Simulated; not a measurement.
The system is CuCl2.

```
Cu Cl
1.0
    -2.25486    2.25486    6.85990
     2.25486   -2.25486    6.85990
     2.25486    2.25486   -6.85990
Cu Cl
1 2
Direct
  0.00000 0.00000 0.00000
  0.00000 0.50000 0.50000
  0.50000 0.00000 0.50000
```

Measurements of this composition are mostly on another form, of space group No. 12.

Base run:

```yaml
Program: an electronic-structure code
Functional: PBEsol
Potentials_or_basis: built-in PAW
Cutoff: 420 eV
Density_cutoff: 1680 eV
k_mesh: 8 × 8 × 8
Occupations: fermi-dirac, width 0.05 eV
Spin: no spin polarisation
```

Its results: band gap on the k mesh none (metal or under the smearing width); pressure -0.9 GPa.

Question: The run is repeated on the same cell with these changes: functional from PBEsol to LDA. What comes out?

Answer: Band gap on the k mesh none (metal or under the smearing width); pressure -1.9 GPa.

LDA binds more tightly than PBEsol, so the same cell stands under less pressure.

Caveats: an odd number of electrons without spin polarisation forces a metal; a magnetic or distorted state may lie lower; the run has no spin polarisation; semilocal functionals often make such compounds metallic where correlation or magnetic order opens a gap, which also shifts bond lengths; the PAW data sets come from PBE, with cores solved anew for the run's functional, which leaves a small shift of forces and pressure.

Not every run made on this cell is shown here.

Wall time of the runs with 3 atoms in the input: LDA band structure, 9.4 s; PBEsol band structure, 9.4 s. They ran on 2 threads of Arm Neoverse V2. Launch command: `dft run input.yaml --threads 2 --pin off --max-ram 5632MiB --backend cpu --events-out ev --progress --plain --runs-dir out`. Each time covers all that its run computed. The hosts were shared, so the times are rough. The program was a development build.
